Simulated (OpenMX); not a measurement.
# GaP under changes of volume

One of the cells (20.236 Å³/atom); the others are scaled copies at fixed shape and fractional positions:

```
CELL_PARAMETERS angstrom
3.84172 0.00000 0.00000
-1.92086 3.32703 0.00000
0.00000 0.00000 6.33293
ATOMIC_POSITIONS crystal
Ga 0.33333 0.66667 0.00005
Ga 0.66667 0.33333 0.50005
P 0.33333 0.66667 0.37395
P 0.66667 0.33333 0.87395
```

Measurements of this composition are mostly on another form, of space group No. 216.

| Property | Result |
| --- | --- |
| Program | OpenMX 3.8.5 |
| Functional | LDA |
| Potentials or basis | OpenMX 2013 LDA set, Ga7.0-s3p2d2, P7.0-s2p2d1f1, fixed grid of 45 × 45 × 84 points |
| k mesh | 9 × 9 × 5 |
| Occupations | fermi-dirac, width 0.05 eV |
| Spin | no spin polarisation |

| volume (Å³/atom) | energy over the lowest point (meV/atom) | gap on the mesh (eV) | largest force (eV/Å) |
| --- | --- | --- | --- |
| 19.022 | ? | ? | ? |
| 19.427 | 3.11 | 1.35 | 0.005 |
| 19.831 | 0.00 | 1.30 | 0.025 |
| 20.236 | 1.40 | 1.24 | 0.025 |
| 20.641 | 6.98 | 1.19 | 0.032 |
| 21.046 | 16.09 | 1.13 | 0.048 |
| 21.450 | 28.48 | 1.08 | 0.046 |

**Question.** What does the run at 19.022 Å³/atom give?

**Answer.** Energy over the lowest point 11.16 meV/atom; gap on the mesh 1.41 eV; largest force 0.008 eV/Å.

Worked out: A Birch-Murnaghan fit of order 3 (a polynomial in V^(-2/3)) to the other rows has its minimum at 19.90 Å³/atom with B0 = V·E''(V) = 87 GPa and B' = 4.7 at fixed shape and positions, which overstates the stiffness. It gives 11.37 meV/atom at 19.022 Å³/atom, against the run's 11.16. A straight line through the other rows of the gap, of slope -2.75 eV per unit of ln V (its deformation potential), extrapolates to 1.41 eV, against the run's 1.41.

Energies are extrapolated to zero smearing.

Caveats: the basis has few d functions beyond the semicore shells, which can make volumes several per cent too large; an odd mesh through Γ misses points on the zone boundary, where band edges often lie; the basis of atomic orbitals isn't converged, which shifts pressures, moduli and gaps. Spin-orbit coupling on Ga is left out.

Timing: 7 timed runs behind this (LDA single point; inputs of 4 atoms) took 3.3 to 3.9 min of wall time each (median 3.7 min), on one thread of Intel Xeon 6975P-C (Granite Rapids). Launch command: `openmx GaP.dat -nt 1 > GaP.std`. The hosts were shared, so the times are rough.
